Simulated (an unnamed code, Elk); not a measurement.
## CaF₂: functional and spin–orbit coupling in an all-electron code

```yaml
crystal:
  lattice:
    - [0.00000, 2.73125, 2.73125]
    - [2.73125, 0.00000, 2.73125]
    - [2.73125, 2.73125, 0.00000]
  atoms:
    - { symbol: Ca, position: [0.00000, 0.00000, 0.00000] }
    - { symbol: F, position: [0.25000, 0.25000, 0.25000] }
    - { symbol: F, position: [0.75000, 0.75000, 0.75000] }
```

Atoms are numbered in the order listed.

The cell is COD entry 5000222, as deposited and not checked against the literature; nothing was relaxed.

Computed with Elk 11.2.3 with local patches, DFT, PBE, all-electron APW+lo, Dirac cores, scalar-relativistic bands.

The runs use a Γ-centred 8×8×8 k mesh, Fermi–Dirac smearing of 0.0272 eV, R·Kmax = 8 on the mean sphere radius, lmax = 10, no spin polarisation; local orbitals for empty d or f shells were added to the species files; the unnamed code's LAPW agrees with Elk's plain run of this crystal within 0.15 eV in the gap (where the two part, Elk's levels and gaps are left out).

Sphere radii are held at Ca 2.24, F 1.86 bohr in all runs.

```tsv
run	gap on the k mesh (eV)	sphere charge Ca1 (e)	sphere charge F2 (e)
base (PBE)	7.30	17.962	8.834
spin-orbit coupling on	7.30	17.962	8.834
TB-mBJ exchange potential	?	17.967	?
```

Q: Give the missing entry: row "TB-mBJ exchange potential", column "gap on the k mesh (eV)".

A: 10.19.

Q: Give the missing entry: row "TB-mBJ exchange potential", column "sphere charge F2 (e)".

A: 9.061.

TB-mBJ is a potential without an energy functional, made for band gaps.

Wall-clock times with 3 atoms in the input: unnamed code, 16 s on one thread of Arm Neoverse V2. The hosts were shared, so the times are rough. The unnamed code was a development build.
